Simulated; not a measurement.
# TePb (Fm-3m): notebook, part 2 of 2

The steps go on from the part before.

### Step 4. Relaxation of cell and atoms, rPW86-PBE+rVV10

input.yaml reads:

```yaml
crystal:
  lattice:
    - [0.0, 3.231, 3.231]
    - [3.231, 0.0, 3.231]
    - [3.231, 3.231, 0.0]
  atoms:
    - { symbol: Pb, position: [0.0, 0.0, 0.0] }
    - { symbol: Te, position: [0.5, 0.5, 0.5] }
hamiltonian:
  xc: { exchange: rpw86, correlation: pbe }
  pseudopotentials: { kind: paw }
  dispersion: rvv10
kpoints:
  mp_grid: { grid: [7, 7, 7] }
scf:
  occupations: { method: fermi_dirac, width: 0.05 }
output:
  forces: true
  stress: true
  write_density: true
  write_potential: true
  elf: true
  volumetric_format: npy
relax:
  f_tol: 0.01
  max_steps: 40
  cell: { stress_tol: 0.05 }
```

Potentials or basis: built-in PAW.

Run with:

```
> dft run input.yaml --threads 2 --pin off --max-ram 5120MiB --backend cpu --events-out ev --progress --plain --runs-dir out
```

What it wrote:

```text
Warning: RAYON_NUM_THREADS=2 ignored (pool sized by the plan → 2); use --threads N
Engine: dft, aarch64-unknown-linux-gnu
Pseudopotentials: kind: paw
Pseudopotential: Pb, paw, valence charge 14, recommended cutoff 420 eV (normal), Pb.paw
Pseudopotential: Te, paw, valence charge 16, recommended cutoff 420 eV (normal), Te.paw
Functional definition: unnamed
  exchange = rpw86_x
  correlation = pbe_c + rvv10(6.3, 0.0093)
Crystal: 2 atoms, lattice volume = 67.459 Å³
Basis set: ecut = 420 eV, 1363 PW (Γ), exchange–correlation on 72×72×72 points (8 copies of the dense FFT grid, shifted against one another)
Bands: 19, of which v1, the nominal top of the filled ones, is band 15 counted from 1 (14 counted from 0)
Symmetry: 48 space group operations
[... 99 lines left out ...]
       -0.005039      -0.000000      -0.000000
       -0.000000      -0.005039      -0.000000
       -0.000000      -0.000000      -0.005039
  P = ⅓ Tr σ = -0.0050 GPa (-0.050 kbar)
--- Band table (eV; the first three rows and the last of 20) ---
  k-point 0: bands = ["-28.1130", "-28.1130", "-28.1074", "-28.1074", "-28.1074", "-8.7228", "-8.7228", "-8.7129", "-8.7129", "-8.7129", "-3.7537", "2.0153", "6.6784", "6.6784", "6.6784", "11.7126", "11.7126", "11.7126", "13.7613"]
  k-point 1: bands = ["-28.1130", "-28.1130", "-28.1073", "-28.1073", "-28.1073", "-8.7247", "-8.7247", "-8.7124", "-8.7107", "-8.7107", "-3.5950", "1.5680", "6.7279", "6.7279", "6.9053", "10.8393", "11.0639", "11.0639", "13.5667"]
  k-point 2: bands = ["-28.1130", "-28.1130", "-28.1072", "-28.1071", "-28.1071", "-8.7296", "-8.7296", "-8.7115", "-8.7050", "-8.7050", "-3.1504", "0.5827", "6.8797", "6.8797", "7.3216", "9.5981", "10.0024", "10.0024", "14.0444"]
  k-point 19: bands = ["-28.1131", "-28.1128", "-28.1072", "-28.1070", "-28.1068", "-8.7544", "-8.7244", "-8.7094", "-8.7038", "-8.6937", "-2.1833", "-0.0355", "4.3181", "4.8926", "7.2548", "9.7163", "12.3869", "13.1273", "13.8882"]
--- Relaxed structure (4 steps of the walk, 4 accepted, 1 SCFs on fresh bases) ---
  F+E_penalty+E_count = -19009.63667971 eV   max|allowed force component| = 1.292e-29 eV/Å   (the final SCF, on the basis selected at the relaxed cell)
  cell:  # Å, volume = 71.7605 Å³
    - [-8.943377438795667e-35, 3.298261750765335, 3.298261750765335]
    - [3.298261750765335, -8.094198285184575e-34, 3.298261750765335]
    - [3.298261750765335, 3.298261750765335, 4.137342169699111e-34]
  atoms:
    - { symbol: Pb, position: [-3.725491226352084e-36, 2.4836608175635373e-36, 4.4705894716480296e-35] }
    - { symbol: Te, position: [0.5, 0.5, 0.5] }
```

rho_z.tsv:

```text
# z_ang	rho[e/angstrom^3]
# format = dft-planar-average/11
# lattice	-0.000000000	3.298261751	3.298261751
# lattice	3.298261751	-0.000000000	3.298261751
# lattice	3.298261751	3.298261751	0.000000000
# sites	2
# site	82	0.000000000	0.000000000	-0.000000000
# site	52	3.298261751	3.298261751	3.298261751
0.000000	6.176929e-1
0.129568	5.998964e-1
0.259136	5.510464e-1
0.388704	4.823675e-1
0.518272	4.067575e-1
0.647840	3.351264e-1
[... 28 lines left out ...]
4.405311	5.510464e-1
4.534879	5.998964e-1
```

v_z.tsv:

```text
# z_ang	v_es[eV]	v_tot[eV]
# format = dft-planar-average/11
# xc	{"exchange":"rpw86","correlation":"pbe","exx":null}
# density_cutoff_ev	2100
# datasets	Pb=:simpson_from_first_knot:soft:shift=1545120	Te=:simpson_from_first_knot:soft:shift=1722141
# lattice	-0.000000000	3.298261751	3.298261751
# lattice	3.298261751	-0.000000000	3.298261751
# lattice	3.298261751	3.298261751	0.000000000
# sites	2
# site	82	0.000000000	0.000000000	-0.000000000
# site	52	3.298261751	3.298261751	3.298261751
0.000000	3.040664e0	-6.588910e0
0.129568	3.076572e0	-6.528498e0
0.259136	3.194076e0	-6.332478e0
0.388704	3.420561e0	-5.987364e0
0.518272	3.790090e0	-5.456047e0
0.647840	4.331045e0	-4.702651e0
[... 28 lines left out ...]
4.405311	3.194076e0	-6.332478e0
4.534879	3.076572e0	-6.528498e0
```

It took 7.3 s on 2 threads of Arm Neoverse V1, shared host; peak memory 0.4 GiB.

What came out:

```
Free energy                            : -19009.6367 eV
Relaxed volume                         : 35.88 Å³/atom
Relaxed cell                           : a = 4.664 Å, b = 4.664 Å, c = 4.664 Å, α = 60.00°, β = 60.00°, γ = 60.00°
Space group after relaxing (to 0.05 Å) : Fm-3m (No. 225)
Energy gained by relaxing              : 18.1 meV/atom
Ionic steps                            : 5
Pressure after relaxing                : 0.0 GPa
```

Step by step:
| step | energy change (eV) | largest force (eV/Å) | volume (Å³) |
| --- | --- | --- | --- |
| 1 | 0.0000 | 0.0000 | 67.46 |
| 2 | -0.0301 | 0.0000 | 73.39 |
| 3 | -0.0349 | 0.0000 | 71.92 |
| 4 | -0.0350 | 0.0000 | 71.76 |
| 5 | -0.0362 | 0.0000 | 71.76 |

Final structure:
```xyz
2
Lattice="0.0000 3.2983 3.2983 3.2983 0.0000 3.2983 3.2983 3.2983 0.0000" Properties=species:S:1:pos:R:3 pbc="T T T"
Pb    0.0000    0.0000    0.0000
Te    3.2983    3.2983    3.2983
```

Caveat: the plane-wave basis is chosen anew once the cell has moved, so the energies of steps on either side of that aren't comparable; the PAW data sets come from PBE, with cores solved anew for the run's functional, which leaves a small shift of forces and pressure. The run has no spin-orbit coupling, so splittings on Pb, Te are missing.

### Step 5. Relaxation of cell and atoms, exchange-only PBE

Edit input.yaml of step 4 so:

```diff
@@ -9,5 +9,4 @@
 hamiltonian:
-  xc: { exchange: rpw86, correlation: pbe }
+  xc: { exchange: pbe, correlation: none }
   pseudopotentials: { kind: paw }
-  dispersion: rvv10
 kpoints:
@@ -19,6 +18,2 @@
   stress: true
-  write_density: true
-  write_potential: true
-  elf: true
-  volumetric_format: npy
 relax:
```

Run with:

```
> dft run input.yaml --threads 2 --pin off --max-ram 5120MiB --backend cpu --events-out ev --progress --plain --runs-dir out
```

Run time: 4.8 s. Hardware: 2 threads of Arm Neoverse V1, shared host; peak memory 0.37 GiB.

It converged, with:

| Property | Result |
| --- | --- |
| Free energy | -18673.5719 eV |
| Relaxed volume | 43.30 Å³/atom |
| Relaxed cell | a = 4.966 Å, b = 4.966 Å, c = 4.966 Å, α = 60.00°, β = 60.00°, γ = 60.00° |
| Space group after relaxing (to 0.05 Å) | Fm-3m (No. 225) |
| Energy gained by relaxing | 243.1 meV/atom |
| Ionic steps | 6 |
| Pressure after relaxing | 0.0 GPa |

Step by step:
```csv
step,energy change (eV),largest force (eV/Å),volume (Å³)
1,0.0000,0.0000,67.46
2,-0.4048,0.0000,77.81
3,-0.4760,0.0000,83.66
4,-0.4835,0.0000,86.16
5,-0.4836,0.0000,86.59
6,-0.4862,0.0000,86.59
```

Final structure:
```
Pb Te
1.0
     0.00000    3.51142    3.51142
     3.51142    0.00000    3.51142
     3.51142    3.51142    0.00000
Pb Te
1 1
Direct
  0.00000 0.00000 0.00000
  0.50000 0.50000 0.50000
```

Caveat: the volume moved by over 15 %; the plane-wave basis is chosen anew once the cell has moved, so the energies of steps on either side of that aren't comparable; the volume moved by +28 % from the deposited cell, more than functionals usually miss; the PAW data sets come from PBE, with cores solved anew for the run's functional, which leaves a small shift of forces and pressure.

### Step 6. Summary

```tsv
level	pressure (GPa)	relaxed volume (Å³/atom)
LDA	0.0	32.48
RPBE+D4	0.0	33.73
rPW86-PBE+rVV10	0.0	35.88
exchange-only PBE	0.0	43.30
```

Alike in all rows: task relaxation of cell and atoms; potentials or basis built-in PAW; no spin polarisation; cell relaxed; k mesh 7 × 7 × 7; cutoff (eV) 420; smearing fermi-dirac 0.05 eV.

Caveats: the plane-wave basis is chosen anew once the cell has moved, so the energies of steps on either side of that aren't comparable; the PAW data sets come from PBE, with cores solved anew for the run's functional, which leaves a small shift of forces and pressure; the volume moved by over 15 % (some runs); the volume moved by +28 % from the deposited cell, more than functionals usually miss (some runs).

Total energies depend on the potentials used, so only differences within one code and one set of settings carry meaning.
